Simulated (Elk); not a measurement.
# KCl: a single-point run

Wanted: a converged single-point run for KCl, and a check of what comes out.

Computed with Elk 11.2.3 (patched build) (DFT, LDA (Perdew-Wang), all-electron APW+lo, Dirac cores, scalar-relativistic bands; ground state, unless a step's input says otherwise).

## (1) The structure to begin with

It takes space group Fm-3m (No. 225, cubic). Conventional cell: a = 6.293 Å, b = 6.293 Å, c = 6.293 Å, α = 90.00°, β = 90.00°, γ = 90.00°. Around K (site symmetry m-3m) lie 6 Cl at 3.15 Å. Cl (site symmetry m-3m) is surrounded by 6 K at 3.15 Å.

Structure file:

```cif
data_structure
_symmetry_space_group_name_H-M 'Fm-3m'
_symmetry_Int_Tables_number 225
_cell_length_a 6.2929
_cell_length_b 6.2929
_cell_length_c 6.2929
_cell_angle_alpha 90.000
_cell_angle_beta 90.000
_cell_angle_gamma 90.000
_cell_volume 249.21
loop_
_atom_site_label
_atom_site_type_symbol
_atom_site_symmetry_multiplicity
_atom_site_Wyckoff_symbol
_atom_site_fract_x
_atom_site_fract_y
_atom_site_fract_z
_atom_site_occupancy
K1 K 4 a 0.00000 0.00000 0.00000 1
Cl1 Cl 4 b 0.50000 0.00000 0.00000 1
```

## (2) Input and run

The input, elk.in:

```
tasks
  0

xctype
  77

rgkmax
  7.5

gmaxvr
  14.0

lmaxapw
  9

lmaxo
  7

lmaxi
  2

nrmtscf
  1.5

lradstp
  4

nempty
  5

epspot
  1e-06

epsengy
  0.0001

maxscl
  80

swidth
  0.001

sppath
  './'

avec
  0.00000000000 5.94596655935 5.94596655935
  5.94596655935 0.00000000000 5.94596655935
  5.94596655935 5.94596655935 0.00000000000

atoms
  2
  'K.in'
  1
  0.000000000000 0.000000000000 0.000000000000   0.000 0.000 0.000
  'Cl.in'
  1
  0.500000000000 0.500000000000 0.500000000000   0.000 0.000 0.000

ngridk
  8 8 8
```

Launch:

```
> OMP_NUM_THREADS=1 elk
```

Log:

```text
┌─────────────────────────────────┐
│ Elk code version 11.2.3 started │
└─────────────────────────────────┘

Error(getxcdata): xctype not defined : 77
```

Wall time 0.01 s (1 thread of Arm Neoverse V2, shared host); peak memory 0.04 GiB.

## (3) Diagnosis

The run ended at the input check. The line that matters: «Error(getxcdata): xctype not defined : 77  »

No functional of that name is defined in this program.

As a rule, pick a listed method.

## (4) Second try

Changes to elk.in since step 2:

```diff
@@ -4,3 +4,3 @@
 xctype
-  77
+  3
 
@@ -37,3 +37,3 @@
 maxscl
-  80
+  150
 
@@ -60,2 +60,2 @@
 ngridk
-  8 8 8
+  6 6 6
```

Launch:

```
> OMP_NUM_THREADS=1 elk
```

Excerpt of the output:

```text
┌─────────────────────────┐
│ Elk code version 11.2.3 │
└─────────────────────────┘

All units are atomic (Hartree, Bohr, etc.)

┌─────────────────────────────────────────────────┐
│ Ground-state run starting from atomic densities │
└─────────────────────────────────────────────────┘

Lattice vectors :
   0.000000000       5.945966559       5.945966559
   5.945966559       0.000000000       5.945966559
   5.945966559       5.945966559       0.000000000

Reciprocal lattice vectors :
 -0.5283569328      0.5283569328      0.5283569328
  0.5283569328     -0.5283569328      0.5283569328
  0.5283569328      0.5283569328     -0.5283569328

Unit cell volume      :    420.4335674
Brillouin zone volume :   0.5899867011

Muffin-tin inner radius fraction :   0.1000000000E-01

Nuclei treated as point charges

Species : 1 (K)
 parameters loaded from : K.in
 name : potassium
 nuclear charge    :   -19.00000000
 electronic charge :    19.00000000
 atomic mass :    71271.84090
[... 152 lines left out ...]
 Madelung                    :     -1270.1950772580
 xc potential                :     -77.707100903349
 exchange                    :     -55.917077782580
 correlation                 :     -2.8502295227047
 electron entropic           :    -0.21860754054435E-11
 total energy                :     -1060.9491362258

Density of states at Fermi energy :   0.9998432983E-07
 (states/Hartree/unit cell)

Estimated indirect band gap :   0.1745428130
 from k-point 1 to k-point 1
Estimated direct band gap   :   0.1745428130
 at k-point 1

Charges :
 core                        :    20.00000000
 valence                     :    16.00000000
 interstitial                :    2.771787777
 muffin-tins (core leakage)
  species : 1 (K)
   atom 1                    :    17.57917230     ( -0.6268645834E-06)
  species : 2 (Cl)
   atom 1                    :    15.64903993     (  0.1402774768E-04)
 total in muffin-tins        :    33.22821222
 total calculated charge     :    35.99991651
 total charge                :    36.00000000
 error                       :   0.8349085637E-04

┌──────────────────────────────┐
│ Self-consistent loop stopped │
└──────────────────────────────┘

Wrote STATE.OUT
```

Run time: 7.1 s. Hardware: 1 thread of Arm Neoverse V2, shared host; peak memory 0.07 GiB.

## (5) Summary of results

| quantity | value |
| --- | --- |
| first try | refused |
| cause | unknown functional or method |
| second try | converged, 15 SCF cycles |
| total energy | -28869.8965 eV |
| gap on the mesh | 4.75 eV |

What this shows: The mended input goes through in 15 SCF cycles.
